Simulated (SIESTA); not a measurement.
Cu3Pt:

```
CELL_PARAMETERS angstrom
3.71000 0.00000 0.00000
0.00000 3.71000 0.00000
0.00000 0.00000 3.71000
ATOMIC_POSITIONS crystal
Pt 0.00000 0.00000 0.00000
Cu 0.50000 0.50000 0.00000
Cu 0.50000 0.00000 0.50000
Cu 0.00000 0.50000 0.50000
```

```yaml
Program: SIESTA 5.4.2
Task: single point
Functional: PBEsol
Potentials_or_basis: PseudoDojo 0.4 standard (PBEsol files)
Basis: DZP (energy shift 0.003 Ry; two zetas on semicore shells)
Grid_cutoff: 800 Ry
Energy_shift: 0.003 Ry
k_mesh: 7 × 7 × 7
Occupations: fermi-dirac, width 0.05 eV
Spin: no spin polarisation
```

On this cell: pressure -5.9 GPa; largest force zero by symmetry; band gap on the k mesh none (metal or under the smearing width).

The same run follows on a disturbed copy (atoms moved at random, drawn with an rms of 0.05 Å):

```
Pt Cu
1.0
     3.71000    0.00000    0.00000
     0.00000    3.71000    0.00000
     0.00000    0.00000    3.71000
Pt Cu
1 3
Direct
  0.00871 0.99377 0.99237
  0.50309 0.50431 0.00551
  0.48735 0.00597 0.50376
  0.01087 0.50493 0.52404
```

Question: What does the disturbed cell give?

Answer: The energy (extrapolated to zero smearing) moves by +23.2 meV/atom; pressure -4.7 GPa; largest force 1.250 eV/Å; band gap on the k mesh none (metal or under the smearing width).

Forces in eV/Å, atoms in the order of the input:
```
Pt  -0.611  0.496  0.972
Cu   0.228 -0.218  0.179
Cu   0.688 -0.013 -0.281
Cu  -0.306 -0.260 -0.868
```

Stress tensor (GPa, compression positive):
```
-4.98 -0.09 -0.42
-0.09 -4.43  0.57
-0.42  0.57 -4.55
```

Caveats: short orbitals over semicore shells can move pressures by several GPa; the basis of atomic orbitals isn't converged, which shifts pressures, moduli and gaps.

Cost: of two timed runs behind this (PBEsol single point; inputs of 4 atoms), the shorter took 70 s of wall time and the longer 73 s, on one thread of Arm Neoverse V2. Launch command: `siesta Cu3Pt.fdf > Cu3Pt.out 2>&1`. The hosts were shared with other jobs, which can slow a run.
